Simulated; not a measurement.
**RbAlF$_{4}$ squeezed and stretched**

A database entry relaxed whole under r2SCAN (P4/mbm):

```xyz
12
Lattice="5.1122 0.0000 0.0000 0.0000 5.1122 0.0000 0.0000 0.0000 6.2886" Properties=species:S:1:pos:R:3 pbc="T T T"
Rb    0.0000    2.5561    3.1443
Rb    2.5561    0.0000    3.1443
Al    0.0000    0.0000    0.0000
Al    2.5561    2.5561    0.0000
F     1.5060    1.0501    0.0000
F     4.0621    1.5060    0.0000
F     3.6062    4.0621    0.0000
F     1.0501    3.6062    0.0000
F     0.0000    0.0000    1.7631
F     2.5561    2.5561    4.5255
F     0.0000    0.0000    4.5255
F     2.5561    2.5561    1.7631
```

The cell was scaled uniformly, its shape held, and the atoms relaxed at each volume with plane-wave PAW DFT (r2SCAN, 500 eV, 6×6×6 Γ-centred mesh, fermi-dirac occupations of width 0.020 eV; no spin, no spin-orbit coupling). One row is withheld.

```json
{"volume (Å³/atom)": "12.874", "energy over the lowest (meV/atom)": "9.2", "pressure (GPa)": "3.89", "gap over mesh and path (eV)": "8.561"}
{"volume (Å³/atom)": "13.148", "energy over the lowest (meV/atom)": "3.9", "pressure (GPa)": "2.38", "gap over mesh and path (eV)": "8.432"}
{"volume (Å³/atom)": "13.422", "energy over the lowest (meV/atom)": "0.9", "pressure (GPa)": "1.10", "gap over mesh and path (eV)": "8.308"}
{"volume (Å³/atom)": "13.696", "energy over the lowest (meV/atom)": "0.0", "pressure (GPa)": "0.00", "gap over mesh and path (eV)": "8.189"}
{"volume (Å³/atom)": "13.970", "energy over the lowest (meV/atom)": "?", "pressure (GPa)": "?", "gap over mesh and path (eV)": "?"}
{"volume (Å³/atom)": "14.243", "energy over the lowest (meV/atom)": "3.2", "pressure (GPa)": "-1.82", "gap over mesh and path (eV)": "7.959"}
{"volume (Å³/atom)": "14.517", "energy over the lowest (meV/atom)": "6.9", "pressure (GPa)": "-2.51", "gap over mesh and path (eV)": "7.850"}
```

Fit the pressures of the other rows to the third-order Birch-Murnaghan form.

With f = [(V₀/V)^(2/3) − 1]/2 and P = 3B₀f(1 + 2f)^(5/2)[1 + 3(B₀′ − 4)f/2], least squares gives V₀ = 13.69 Å³ an atom, B₀ = 51.9 GPa and B₀′ = 6.4; the rows miss the fit by 0.01 GPa. The slope of the energies differs from these pressures by less than 0.05 GPa.

How does the gap move with volume?

A parabola in ln(V/V₀) through the other rows has the slope dE_g/d ln V = -5.9 eV at V₀, so by B₀ the gap moves by +114 meV a GPa at this fixed shape: it widens under pressure.

What does the withheld row hold?

The fit gives -0.98 GPa at 13.970 Å³; the run gave -0.97 GPa and 0.8 meV an atom. Its gap is 8.072 eV, against 8.072 eV from the parabola.

Caveats: the shape of the cell was held, so B₀ is an upper bound where the axes differ in stiffness; 0 K, fixed nuclei; the symmetry was kept, and this need not be the phase that is stable at 0 K; one mesh for all volumes; r2SCAN gaps lie as a rule under measured ones; the slope of the gap can be off by tens of per cent, more where shallow d levels or spin-orbit coupling act on the edges; pressure is positive in compression.

Cost: 8 timed runs behind this (inputs of 12 atoms) took 36 to 78 s of wall time each (median 63 s), on 4 threads of Intel Xeon Platinum 8259CL (Skylake/Cascade Lake). Launch command: `dft run input.yaml --threads 4 --pin off --max-ram 10240MiB --backend cpu --events-out ev --progress --plain --runs-dir out`. The hosts were shared with other jobs. The program was a development build.
